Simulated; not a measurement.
**YCl: distorted cells**

Level of theory: DFT PBE, scalar-relativistic, plane waves, PAW.

Cutoff 420 eV; k points 15×15×15 on the computed 4-atom cell (Γ-centred); Gaussian smearing, width 0.10 eV; no spin polarisation.

Reference cell:

```yaml
crystal:
  lattice:
    - [1.87615, 1.08320, 9.17500]
    - [-1.87615, 1.08320, 9.17500]
    - [0.00000, -2.16639, 9.17500]
  atoms:
    - { symbol: Y, position: [0.21683, 0.21683, 0.21683] }
    - { symbol: Y, position: [0.78317, 0.78317, 0.78317] }
    - { symbol: Cl, position: [0.38830, 0.38830, 0.38830] }
    - { symbol: Cl, position: [0.61170, 0.61170, 0.61170] }
```

Each variant moves atoms of this cell by the vectors given, if any (Å), and then applies a symmetric strain (tensor components, Cartesian axes). The reference cell isn't relaxed at this level. Energies are per atom at zero smearing, counted from the reference cell. Pressure is positive in compression.

1. strain (xx yy zz yz xz xy, %) -6.98 -6.98 2.02 0.00 0.00 0.00; moves: Y1 (0.000, 0.000, 0.115); Y2 (0.000, 0.000, -0.115); Cl3 (0.000, 0.000, 0.082); Cl4 (0.000, 0.000, -0.082)
2. strain (xx yy zz yz xz xy, %) -5.36 -5.36 0.64 0.00 0.00 0.00; moves: Y1 (0.000, 0.000, -0.056); Y2 (0.000, 0.000, 0.056); Cl3 (0.000, 0.000, -0.064); Cl4 (0.000, 0.000, 0.064)
3. strain (xx yy zz yz xz xy, %) -3.15 -3.15 -1.65 0.00 0.00 0.00; moves: Y1 (0.000, 0.000, 0.153); Y2 (0.000, 0.000, -0.153); Cl3 (0.000, 0.000, 0.147); Cl4 (0.000, 0.000, -0.147)
4. strain (xx yy zz yz xz xy, %) 1.37 1.37 -4.63 0.00 0.00 0.00; moves: Y1 (0.000, 0.000, 0.083); Y2 (0.000, 0.000, -0.083); Cl3 (0.000, 0.000, -0.017); Cl4 (0.000, 0.000, 0.017)
5. strain (xx yy zz yz xz xy, %) -0.62 -0.62 -6.62 0.00 0.00 0.00; moves: Y1 (0.000, 0.000, 0.004); Y2 (0.000, 0.000, -0.004); Cl3 (0.000, 0.000, -0.042); Cl4 (0.000, 0.000, 0.042)
6. strain (xx yy zz yz xz xy, %) -4.22 -4.22 1.78 0.00 0.00 0.00; moves: Y1 (0.000, 0.000, 0.302); Y2 (0.000, 0.000, -0.302); Cl3 (0.000, 0.000, -0.184); Cl4 (0.000, 0.000, 0.184)

The reference cell has pressure 1.68 GPa, largest force 0.157 eV/Å and gap none (metal).

| variant | ΔE (meV/atom) | P (GPa) | largest force (eV/Å) | gap on mesh (eV) | space group |
| --- | --- | --- | --- | --- | --- |
| 1 | 294.7 | 14.94 | 3.08 | 0 | R-3m |
| 2 | 60.4 | 5.58 | 0.80 | 0 | R-3m |
| 3 | ? | ? | ? | ? | ? |
| 4 | ? | ? | ? | ? | ? |
| 5 | 67.3 | 5.77 | 0.50 | 0 | R-3m |
| 6 | 188.7 | 6.38 | 2.39 | 0 | R-3m |

Task: Give the withheld rows.

Result:
| variant | ΔE (meV/atom) | P (GPa) | largest force (eV/Å) | gap on mesh (eV) | space group |
| --- | --- | --- | --- | --- | --- |
| 3 | 300.3 | 13.37 | 3.12 | 0 | R-3m |
| 4 | 30.3 | 3.31 | 0.57 | 0 | R-3m |

Each cell of YCl holds layers, and where no dispersion correction was added their binding is poorly described.

Cost: 7 runs of about 9.8 core-minutes in all, on Arm Neoverse N1 (shared hosts).